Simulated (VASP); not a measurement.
# AlRh (Pm-3m) in VASP: a series of runs, part 2 of 2

VASP 6.6.1. The steps go on from the part before.

## 4. Band structure, TPSS

The input, INCAR:

```
  ALGO = Normal
  EDIFF = 1E-7
  ENCUT = 520
  ISIF = 2
  ISMEAR = -1
  LASPH = True
  LCHARG = False
  LMAXMIX = 4
  LMIXTAU = True
  LREAL = False
  LWAVE = False
  METAGGA = TPSS
  NELM = 60
  PREC = Accurate
  SIGMA = 0.05
```

The input, KPOINTS:

```
k-points
0
Gamma
  9 9 9
```

The input, POSCAR:

```
AlRh
1.0
    2.9773224700      0.0000000000      0.0000000000
    0.0000000000      2.9773224700      0.0000000000
    0.0000000000      0.0000000000      2.9773224700
Rh Al
1 1
Direct
    0.5000000000      0.5000000000      0.5000000000
    0.0000000000      0.0000000000      0.0000000000
```

The input, KPOINTS_OPT:

```
path GXMGRX,MR
15
line-mode
reciprocal
 0.0000000000  0.0000000000  0.0000000000  G
 0.0000000000  0.5000000000  0.0000000000  X

 0.0000000000  0.5000000000  0.0000000000  X
 0.5000000000  0.5000000000  0.0000000000  M

 0.5000000000  0.5000000000  0.0000000000  M
 0.0000000000  0.0000000000  0.0000000000  G

 0.0000000000  0.0000000000  0.0000000000  G
 0.5000000000  0.5000000000  0.5000000000  R

 0.5000000000  0.5000000000  0.5000000000  R
 0.0000000000  0.5000000000  0.0000000000  X

 0.5000000000  0.5000000000  0.0000000000  M
 0.5000000000  0.5000000000  0.5000000000  R
```

Potentials or basis: VASP PAW PBE potentials, release 64 (Rh_pv, Al).

The run is started by

```sh
> cat potpaw_PBE.64/Rh_pv/POTCAR potpaw_PBE.64/Al/POTCAR > POTCAR
> mpirun -np 1 vasp_std > vasp.out
```

OUTCAR:

```text
EDIFF = 1E-7
   ENCUT = 520
   ISIF = 2
   ISMEAR = -1
   LASPH = True
   LREAL = False
   METAGGA = TPSS
   NELM = 60
   PREC = Accurate

 ion  position               nearest neighbor table
   1  0.500  0.500  0.500-   2 2.58   2 2.58   2 2.58   2 2.58   2 2.58   2 2.58   2 2.58   2 2.58

   2  0.000  0.000  0.000-   1 2.58   1 2.58   1 2.58   1 2.58   1 2.58   1 2.58   1 2.58   1 2.58

  LATTYP: Found a simple cubic cell.
 ALAT       =     2.9773224700

[... 573 lines left out ...]

------------------------ aborting loop because EDIFF is reached ----------------------------------------

  FORCE on cell =-STRESS in cart. coord.  units (eV):
  Direction    XX          YY          ZZ          XY          YZ          ZX
  --------------------------------------------------------------------------------------
  -------------------------------------------------------------------------------------
  Total        0.3473456      0.3473456      0.3473456     -0.0000000     -0.0000000      0.0000000
  in kB       21.0860259     21.0860259     21.0860259     -0.0000000     -0.0000000      0.0000000
  external PRESSURE =      21.0860259 kB  Pullay stress =       0.0000000 kB

 VOLUME and BASIS-vectors are now :
 -----------------------------------------------------------------------------
  energy-cutoff  :      520.00
  volume of cell :       26.39
      direct lattice vectors                 reciprocal lattice vectors
     2.977322470  0.000000000  0.000000000     0.335872251  0.000000000  0.000000000
     0.000000000  2.977322470  0.000000000     0.000000000  0.335872251  0.000000000
     0.000000000  0.000000000  2.977322470     0.000000000  0.000000000  0.335872251

 POSITION                                       TOTAL-FORCE (eV/Angst)
 -----------------------------------------------------------------------------------
      1.48866      1.48866      1.48866         0.000000      0.000000      0.000000
      0.00000      0.00000      0.00000         0.000000      0.000000      0.000000
 -----------------------------------------------------------------------------------
    total drift:                                0.000000     -0.000000     -0.000000

  FREE ENERGIE OF THE ION-ELECTRON SYSTEM (eV)
  ---------------------------------------------------
  free  energy   TOTEN  =       -25.9419091472 eV

  energy  without entropy=      -25.9396239138  energy(sigma->0) =      -25.94076653
```

OSZICAR:

```text
N       E                     dE             d eps       ncg     rms          rms(c)
DAV:   1     0.208870893502E+03    0.20887E+03   -0.15588E+04  1045   0.237E+03
DAV:   2     0.121465416583E+02   -0.19672E+03   -0.18830E+03  1150   0.556E+02
[... 35 lines left out ...]
DAV:   8    -0.420441464902E+04   -0.38739E-06      794
DAV:   9    -0.420441464906E+04   -0.38925E-07      678
       N       E                     dE             ncg
DAV:   1     0.129767913964E+05   -0.15596E+05      584
DAV:   2     0.105389586464E+05   -0.24378E+04      520
DAV:   3     0.104963268995E+05   -0.42632E+02      697
DAV:   4     0.104959480332E+05   -0.37887E+00      565
DAV:   5     0.104959415971E+05   -0.64361E-02      650
DAV:   6     0.104959414315E+05   -0.16559E-03      593
DAV:   7     0.104959414264E+05   -0.50820E-05      640
DAV:   8     0.104959414263E+05   -0.15886E-06      473
DAV:   9     0.104959414262E+05   -0.17209E-07      395
```

What came out:

- Free energy: -25.9419 eV
- Pressure: 2.1 GPa
- Band gap along the path: none (metal or under the smearing width)

Levels at the corners of the path, in eV from the Fermi level:
```csv
point,band 7,band 8,band 9,band 10,band 11,band 12
Γ,-1.72,-1.72,-1.72,5.14,5.14,5.14
X,-3.22,-3.22,-1.51,0.38,6.59,10.05
X,-3.22,-3.22,-1.51,0.38,6.59,10.05
M,-2.87,-2.51,-2.51,-0.47,3.60,4.44
M,-2.87,-2.51,-2.51,-0.47,3.60,4.44
Γ,-1.72,-1.72,-1.72,5.14,5.14,5.14
Γ,-1.72,-1.72,-1.72,5.14,5.14,5.14
R,-0.39,-0.39,1.86,2.92,2.92,2.92
R,-0.39,-0.39,1.86,2.92,2.92,2.92
X,-3.22,-3.22,-1.51,0.38,6.59,10.05
M,-2.87,-2.51,-2.51,-0.47,3.60,4.44
R,-0.39,-0.39,1.86,2.92,2.92,2.92
```

Caveat: the PAW data sets were made with another functional, which shifts forces and pressure a little.

## 5. Band structure, TB-mBJ

POSCAR is that of step 4.

The input, INCAR.step1:

```
  ALGO = Normal
  EDIFF = 1E-5
  ENCUT = 520
  GGA = PE
  ISIF = 2
  ISMEAR = -1
  LASPH = True
  LCHARG = False
  LMAXMIX = 4
  LREAL = False
  LWAVE = True
  NELM = 60
  PREC = Accurate
  SIGMA = 0.05
```

The input, INCAR.step2:

```
  ALGO = Normal
  EDIFF = 1E-7
  ENCUT = 520
  ISIF = 2
  ISMEAR = -1
  ISTART = 1
  LASPH = True
  LCHARG = False
  LMAXMIX = 4
  LREAL = False
  LWAVE = False
  METAGGA = MBJ
  NELM = 60
  PREC = Accurate
  SIGMA = 0.05
```

KPOINTS is that of step 4.

KPOINTS_OPT is that of step 4.

Potentials or basis: VASP PAW PBE potentials, release 64 (Rh_pv, Al).

The run is started by

```sh
> cat potpaw_PBE.64/Rh_pv/POTCAR potpaw_PBE.64/Al/POTCAR > POTCAR
> cp INCAR.step1 INCAR
> mpirun -np 1 vasp_std > vasp.out
> cp INCAR.step2 INCAR
> mpirun -np 1 vasp_std > vasp.out
```

OUTCAR:

```text
EDIFF = 1E-7
   ENCUT = 520
   ISIF = 2
   ISMEAR = -1
   ISTART = 1
   LASPH = True
   LREAL = False
   METAGGA = MBJ
   NELM = 60
   PREC = Accurate

 ion  position               nearest neighbor table
   1  0.500  0.500  0.500-   2 2.58   2 2.58   2 2.58   2 2.58   2 2.58   2 2.58   2 2.58   2 2.58

   2  0.000  0.000  0.000-   1 2.58   1 2.58   1 2.58   1 2.58   1 2.58   1 2.58   1 2.58   1 2.58

  LATTYP: Found a simple cubic cell.
 ALAT       =     2.9773224700

[... 573 lines left out ...]

------------------------ aborting loop because EDIFF is reached ----------------------------------------

  FORCE on cell =-STRESS in cart. coord.  units (eV):
  Direction    XX          YY          ZZ          XY          YZ          ZX
  --------------------------------------------------------------------------------------
  -------------------------------------------------------------------------------------
  Total      -41.4479466    -41.4479466    -41.4479466      0.0000000     -0.0000000      0.0000000
  in kB    -2516.1468084  -2516.1468084  -2516.1468084      0.0000000     -0.0000000      0.0000000
  external PRESSURE =   -2516.1468084 kB  Pullay stress =       0.0000000 kB

 VOLUME and BASIS-vectors are now :
 -----------------------------------------------------------------------------
  energy-cutoff  :      520.00
  volume of cell :       26.39
      direct lattice vectors                 reciprocal lattice vectors
     2.977322470  0.000000000  0.000000000     0.335872251  0.000000000  0.000000000
     0.000000000  2.977322470  0.000000000     0.000000000  0.335872251  0.000000000
     0.000000000  0.000000000  2.977322470     0.000000000  0.000000000  0.335872251

 POSITION                                       TOTAL-FORCE (eV/Angst)
 -----------------------------------------------------------------------------------
      1.48866      1.48866      1.48866         0.000000      0.000000      0.000000
      0.00000      0.00000      0.00000         0.000000      0.000000      0.000000
 -----------------------------------------------------------------------------------
    total drift:                                0.000000     -0.000000     -0.000000

  FREE ENERGIE OF THE ION-ELECTRON SYSTEM (eV)
  ---------------------------------------------------
  free  energy   TOTEN  =       245.1601184844 eV

  energy  without entropy=      245.1627716008  energy(sigma->0) =      245.16144504
```

OUTCAR.step1:

```text
EDIFF = 1E-5
   ENCUT = 520
   GGA = PE
   ISIF = 2
   ISMEAR = -1
[... 607 lines left out ...]
 -----------------------------------------------------------------------------------
      1.48866      1.48866      1.48866         0.000000      0.000000      0.000000
      0.00000      0.00000      0.00000         0.000000      0.000000      0.000000
 -----------------------------------------------------------------------------------
    total drift:                                0.000000     -0.000000     -0.000000

  FREE ENERGIE OF THE ION-ELECTRON SYSTEM (eV)
  ---------------------------------------------------
  free  energy   TOTEN  =       -13.1545863044 eV

  energy  without entropy=      -13.1521771765  energy(sigma->0) =      -13.15338174
```

OSZICAR.step1:

```text
N       E                     dE             d eps       ncg     rms          rms(c)
DAV:   1     0.128716213767E+03    0.12872E+03   -0.10826E+04   918   0.138E+03
DAV:   2    -0.113048631219E+02   -0.14002E+03   -0.13515E+03  1010   0.363E+02
DAV:   3    -0.136557109190E+02   -0.23508E+01   -0.22801E+01  1085   0.503E+01
DAV:   4    -0.136730459698E+02   -0.17335E-01   -0.17334E-01  1000   0.466E+00
DAV:   5    -0.136733338517E+02   -0.28788E-03   -0.28788E-03  1115   0.607E-01    0.101E+01
DAV:   6    -0.132577678970E+02    0.41557E+00   -0.27659E+00   920   0.201E+01    0.245E+00
DAV:   7    -0.131721888390E+02    0.85579E-01   -0.29956E-01   935   0.688E+00    0.208E+00
DAV:   8    -0.131547819256E+02    0.17407E-01   -0.19845E-02   990   0.132E+00    0.217E-01
DAV:   9    -0.131545961010E+02    0.18582E-03   -0.34288E-04  1070   0.181E-01    0.114E-01
DAV:  10    -0.131545863044E+02    0.97966E-05   -0.34440E-05   999   0.801E-02
   1 F= -.13154586E+02 E0= -.13153382E+02  d E =-.240913E-02
```

What came out:

```yaml
Band_gap_along_the_path: none (metal or under the smearing width)
```

Levels at the corners of the path, in eV from the Fermi level:
| point | band 5 | band 6 | band 7 | band 8 | band 9 | band 10 | band 11 | band 12 | band 13 |
| --- | --- | --- | --- | --- | --- | --- | --- | --- | --- |
| Γ | -4.91 | -4.91 | -1.84 | -1.84 | -1.84 | 5.28 | 5.28 | 5.28 | 10.02 |
| X | -6.49 | -4.24 | -3.31 | -3.31 | -1.65 | 0.35 | 6.94 | 10.49 | 10.49 |
| X | -6.49 | -4.24 | -3.31 | -3.31 | -1.65 | 0.35 | 6.94 | 10.49 | 10.49 |
| M | -4.39 | -2.94 | -2.94 | -2.37 | -2.37 | -0.53 | 3.75 | 4.36 | 10.07 |
| M | -4.39 | -2.94 | -2.94 | -2.37 | -2.37 | -0.53 | 3.75 | 4.36 | 10.07 |
| Γ | -4.91 | -4.91 | -1.84 | -1.84 | -1.84 | 5.28 | 5.28 | 5.28 | 10.02 |
| Γ | -4.91 | -4.91 | -1.84 | -1.84 | -1.84 | 5.28 | 5.28 | 5.28 | 10.02 |
| R | -5.92 | -5.92 | -0.45 | -0.45 | 1.88 | 3.22 | 3.22 | 3.22 | 6.74 |
| R | -5.92 | -5.92 | -0.45 | -0.45 | 1.88 | 3.22 | 3.22 | 3.22 | 6.74 |
| X | -6.49 | -4.24 | -3.31 | -3.31 | -1.65 | 0.35 | 6.94 | 10.49 | 10.49 |
| M | -4.39 | -2.94 | -2.94 | -2.37 | -2.37 | -0.53 | 3.75 | 4.36 | 10.07 |
| R | -5.92 | -5.92 | -0.45 | -0.45 | 1.88 | 3.22 | 3.22 | 3.22 | 6.74 |

Caveat: the PAW data sets were made with another functional, which shifts forces and pressure a little.

## 6. Band structure, LDA

POSCAR is that of step 5.

The input, INCAR.step1:

```
ALGO = Fast ; EDIFF = 1E-7
ENCUT = 520 ; ISIF = 2
ISMEAR = -1 ; LASPH = F
LCHARG = T ; LMAXMIX = 4
LREAL = F ; LWAVE = F
NELM = 60 ; PREC = Normal
SIGMA = 0.05
```

The input, KPOINTS.step1:

```
k-points
0
Gamma
  9 9 9
```

The input, INCAR.step2:

```
ALGO = Fast ; EDIFF = 1E-7
ENCUT = 520 ; ICHARG = 11
ISIF = 2 ; ISMEAR = 0
LASPH = F ; LCHARG = F
LMAXMIX = 4 ; LREAL = F
LWAVE = F ; NELM = 60
PREC = Normal ; SIGMA = 0.05
```

The input, KPOINTS.step2:

```
path GXMGRX,MR
15
line-mode
reciprocal
 0.0000000000  0.0000000000  0.0000000000  G
 0.0000000000  0.5000000000  0.0000000000  X

 0.0000000000  0.5000000000  0.0000000000  X
 0.5000000000  0.5000000000  0.0000000000  M

 0.5000000000  0.5000000000  0.0000000000  M
 0.0000000000  0.0000000000  0.0000000000  G

 0.0000000000  0.0000000000  0.0000000000  G
 0.5000000000  0.5000000000  0.5000000000  R

 0.5000000000  0.5000000000  0.5000000000  R
 0.0000000000  0.5000000000  0.0000000000  X

 0.5000000000  0.5000000000  0.0000000000  M
 0.5000000000  0.5000000000  0.5000000000  R
```

Potentials or basis: VASP PAW LDA potentials, release 64 (Rh_pv, Al).

The run is started by

```sh
> cat potpaw_LDA.64/Rh_pv/POTCAR potpaw_LDA.64/Al/POTCAR > POTCAR
> cp INCAR.step1 INCAR
> cp KPOINTS.step1 KPOINTS
> mpirun -np 1 vasp_std > vasp.out
> cp INCAR.step2 INCAR
> cp KPOINTS.step2 KPOINTS
> mpirun -np 1 vasp_std > vasp.out
```

The run converged. Its results:

| Property | Result |
| --- | --- |
| Band gap along the path | none (metal or under the smearing width) |

Levels at the corners of the path, in eV from the Fermi level:
| point | band 5 | band 6 | band 7 | band 8 | band 9 | band 10 | band 11 | band 12 | band 13 |
| --- | --- | --- | --- | --- | --- | --- | --- | --- | --- |
| Γ | -4.92 | -4.92 | -1.64 | -1.64 | -1.64 | 5.06 | 5.06 | 5.06 | 9.71 |
| X | -6.57 | -4.24 | -3.15 | -3.15 | -1.42 | 0.35 | 6.78 | 10.00 | 10.00 |
| X | -6.57 | -4.24 | -3.15 | -3.15 | -1.42 | 0.35 | 6.78 | 10.00 | 10.00 |
| M | -4.45 | -2.79 | -2.79 | -2.45 | -2.45 | -0.48 | 3.51 | 4.45 | 9.79 |
| M | -4.45 | -2.79 | -2.79 | -2.45 | -2.45 | -0.48 | 3.51 | 4.45 | 9.79 |
| Γ | -4.92 | -4.92 | -1.64 | -1.64 | -1.64 | 5.06 | 5.06 | 5.06 | 9.71 |
| Γ | -4.92 | -4.92 | -1.64 | -1.64 | -1.64 | 5.06 | 5.06 | 5.06 | 9.71 |
| R | -5.82 | -5.82 | -0.41 | -0.41 | 1.73 | 2.92 | 2.92 | 2.92 | 6.82 |
| R | -5.82 | -5.82 | -0.41 | -0.41 | 1.73 | 2.92 | 2.92 | 2.92 | 6.82 |
| X | -6.57 | -4.24 | -3.15 | -3.15 | -1.42 | 0.35 | 6.78 | 10.00 | 10.00 |
| M | -4.45 | -2.79 | -2.79 | -2.45 | -2.45 | -0.48 | 3.51 | 4.45 | 9.79 |
| R | -5.82 | -5.82 | -0.41 | -0.41 | 1.73 | 2.92 | 2.92 | 2.92 | 6.82 |

Caveat: the log is that of the step along the path at fixed density, whose energy, stress, charges and moments have no meaning.

## 7. Overview

| level | potentials or basis | other keys | pressure (GPa) |
| --- | --- | --- | --- |
| r2SCAN | VASP PAW PBE potentials, release 64 (Rh_pv, Al) | - | 0.1 |
| SCAN | VASP PAW PBE potentials, release 64 (Rh_pv, Al) | - | -4.0 |
| TPSS | VASP PAW PBE potentials, release 64 (Rh_pv, Al) | - | 2.1 |
| TB-mBJ | VASP PAW PBE potentials, release 64 (Rh_pv, Al) | - | - |
| LDA | VASP PAW LDA potentials, release 64 (Rh_pv, Al) | PREC = Normal; LASPH = no | - |

Alike in all rows: task band structure; no spin polarisation; cell as given; k mesh 9 × 9 × 9; cutoff (eV) 520; smearing fermi-dirac 0.05 eV.

Caveats: the PAW data sets were made with another functional, which shifts forces and pressure a little (some runs).

Absolute energies hang on the potentials; compare differences alone.
